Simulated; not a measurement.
# CuPd (Skaergaardite): equation of state with r2SCAN

The system is CuPd (Skaergaardite).

```
Pd Cu
1.0
     2.98800    0.00000    0.00000
     0.00000    2.98800    0.00000
     0.00000    0.00000    2.98800
Pd Cu
1 1
Direct
  0.50000 0.50000 0.50000
  0.00000 0.00000 0.00000
```

```
Program             : unnamed code
Task                : equation of state
Functional          : r2SCAN
Potentials or basis : built-in PAW
Cutoff              : 500 eV
Density cutoff      : 2000 eV
k mesh              : 9 × 9 × 9
Occupations         : fermi-dirac, width 0.05 eV
Spin                : no spin polarisation
```

- Equilibrium volume: 13.23 Å³/atom
- Bulk modulus: 172 GPa
- Pressure derivative of the bulk modulus: 5.4

Energy against volume, from the lowest point:
| volume (Å³/atom) | energy (meV/atom) |
| --- | --- |
| 12.538 | 21.53 |
| 12.805 | 7.54 |
| 13.072 | 0.65 |
| 13.339 | 0.00 |
| 13.605 | 4.79 |
| 13.872 | 14.44 |
| 14.139 | 28.33 |

All runs of the series together: 62 s on 2 threads of Intel(R) Xeon(R) Processor @ 2.50GHz (Skylake/Cascade Lake), with other jobs on the host.

Caveat: the PAW data sets were made with another functional, which shifts forces and pressure a little.
